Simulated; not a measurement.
Here is a calculation.

File input.yaml:

```yaml
crystal:
  lattice:
    - [3.14, 0.0, 0.0]
    - [-1.57, 2.7193197679, 0.0]
    - [0.0, 0.0, 3.48]
  atoms:
    - { symbol: Hf, position: [0.0, 0.0, 0.0] }
    - { symbol: B, position: [0.6666666667, 0.3333333333, 0.5] }
    - { symbol: B, position: [0.3333333333, 0.6666666667, 0.5] }
hamiltonian:
  xc: rpbe
  pseudopotentials: { kind: paw, core: small }
  dispersion: d3bj
  hubbard:
    sites: [{ species: Hf, l: d, u_eff: 4.5 }]
    projectors: all-electron-atomic
    double_counting: fll
kpoints:
  mp_grid: { grid: [10, 10, 8] }
scf:
  occupations: { method: gaussian, width: 0.05 }
  mixing: { preconditioner: local_kerker }
output:
  forces: true
  stress: true
  eigenvalues: true
  efg: {}
```

Potentials or basis: built-in PAW.

Run with:

```sh
$ dft run input.yaml --threads 2 --pin off --max-ram 5120MiB --backend cpu --events-out ev --progress --plain --runs-dir out
```

(1) Estimate the pressure.

(2) Estimate the band gap on the k mesh.

Results:

(1) -35.5 GPa.

(2) none (metal or under the smearing width).

Caveat: the pressure on the cell as given is tens of GPa; U without spin polarisation on a metal has little footing; pairwise dispersion overbinds metals, which lowers pressure and volume; the PAW data sets come from PBE, with cores solved anew for the run's functional, which leaves a small shift of forces and pressure; the U is typed as a test and isn't derived for this compound.

A run of the calculation behind this (3 atoms in its input) took 2.2 s on 2 threads of Intel Xeon 6975P-C (Granite Rapids). The host was shared, so the time is rough. The program was a development build.
